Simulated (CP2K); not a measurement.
BaO2, 3 atoms in the cell. The structure is tetragonal, space group I4/mmm (No. 139). The conventional cell has a = 3.802 Å, b = 3.802 Å, c = 6.779 Å, α = 90.00°, β = 90.00°, γ = 90.00°. Ba (site symmetry 4/mmm) is surrounded by 10 O at 2.65 to 2.79 Å. Around O (site symmetry 4mm) lie 1 O at 1.48 Å. 

| Property | Result |
| --- | --- |
| Program | CP2K 2026.2 |
| Task | band structure |
| Functional | r2SCAN |
| Potentials or basis | POTENTIAL_UZH Ba GTH-SCAN-q10, O GTH-SCAN-q6; TZVP-MOLOPT-SCAN-GTH basis |
| Density cutoff | 11565 eV |
| k mesh | 10 × 10 × 10 |
| Occupations | fermi-dirac, width 0.1 eV |
| Spin | no spin polarisation |
| SCF solver | diagonalisation with k points |
| Quickstep method | GPW |
| EPS_DEFAULT | 1.0E-10 |
| EPS_SCF | 1.0E-6 |
| MAX_SCF | 100 |
| SCF_GUESS | ATOMIC |
| k points reduced by the point group | yes |
| Mesh centred on Gamma | yes |
| CHOLESKY | OFF |
| EPS_EIGVAL | 1.0E-7 |
| MIXING METHOD | BROYDEN_MIXING |
| MIXING ALPHA | 0.4 |
| NBUFFER | 8 |
| NGRIDS | 5 |
| Basis sets | Ba TZVP-MOLOPT-SCAN-GTH-q10, O TZVP-MOLOPT-SCAN-GTH-q6 |
| Potentials | Ba GTH-SCAN-q10 of POTENTIAL_UZH, O GTH-SCAN-q6 of POTENTIAL_UZH |
| ADDED_MOS | [12] |
| Points a segment of the path (NPOINTS) | 8 |
| Bands added on the path | 6 |
| REL_CUTOFF (Ry) | 60 Ry |
| MIXING BETA (1/bohr) | 1.5 1/bohr |
| CUTOFF of the grids | 850 Ry |

Potentials or basis: POTENTIAL_UZH Ba GTH-SCAN-q10, O GTH-SCAN-q6; TZVP-MOLOPT-SCAN-GTH basis.

Run with:

```bash
$ OMP_NUM_THREADS=1 cp2k.psmp -i bao2_bands.inp -o bao2_bands.out
```

Hardware: 1 thread of Arm Neoverse V1, on a shared host.

**Question.** How long does it take, and how much memory?

**Answer.** Run time: 2.4 min on 1 thread of Arm Neoverse V1 (shared host), peak memory 0.49 GiB. Counts: scf iterations 18, k points 102, basis 49, bands 23, force evaluations 1.
